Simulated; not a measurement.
Stoichiometric slabs of TaN (Fm-3m (No. 225)), cut along different planes. They are 11 to 11 Å thick, cut from the relaxed bulk and then relaxed; γ is the mean of both faces, φ the top face's.

```cif
data_structure
_symmetry_space_group_name_H-M 'Fm-3m'
_symmetry_Int_Tables_number 225
_cell_length_a 4.3965
_cell_length_b 4.3965
_cell_length_c 4.3965
_cell_angle_alpha 90.000
_cell_angle_beta 90.000
_cell_angle_gamma 90.000
_cell_volume 84.98
loop_
_atom_site_label
_atom_site_type_symbol
_atom_site_symmetry_multiplicity
_atom_site_Wyckoff_symbol
_atom_site_fract_x
_atom_site_fract_y
_atom_site_fract_z
_atom_site_occupancy
Ta1 Ta 4 b 0.50000 0.00000 0.00000 1
N1 N 4 a 0.00000 0.00000 0.00000 1
```

Theory: DFT r2SCAN, scalar-relativistic, plane waves, PAW. Cutoff 500 eV, k spacing 0.19 to 0.25 Å⁻¹, dipole correction; spin where the bulk is magnetic.

```
          slab cell (Å²)  γ as cut (J/m²)  γ relaxed (J/m²)  φ (eV) bulk gap (eV)
(100), TaN/TaN        9.7             1.83              0.62    2.97            0.0
   (111), N/Ta        8.4             2.83              1.71    5.40            0.0
```

Q: Estimate γ for (210), TaN/TaN (cell 21.6 Å², bulk gap 0.0 eV).

A: 2.33 J/m² as cut and 1.24 J/m² relaxed, number 2 from the lowest of the 3.

Q: Which of these faces must appear on a crystal's equilibrium shape?

A: By Wulff's rule each face lies at a distance from the centre in proportion to its γ, so the lowest, (100), TaN/TaN at 0.62 J/m², lies nearest and is sure to appear among those computed; areas also depend on angles and on how many equivalent faces there are.

Where a slab's two faces differ, γ is their mean, each face has its own, which moves with the chemical potentials, and such polar cuts usually reconstruct, which these small cells can't show; the order above holds for the means.

Spin-orbit coupling is left out, which matters for the bands of heavy elements.

The reference crystal is the rock-salt form of TaN, which isn't its usual structure.

Timing: 12 of the runs behind this needed 7.6 s to 41 min of wall time each (median 34 s), on 1 to 4 threads of various AMD EPYC, Arm Neoverse and Intel Xeon processors (where recorded). For example: r2SCAN cell relaxation (2 atoms), 24 s on one thread; r2SCAN single point (6 runs, 2 to 24 atoms), 7.6 s to 2.6 min each on 1 to 4 threads; r2SCAN relaxation (3 runs, 10 to 24 atoms), 3.2 to 41 min each on 1 to 4 threads. Each time covers all that its run computed. Some hosts were shared, so the times are rough. The program was a development build.
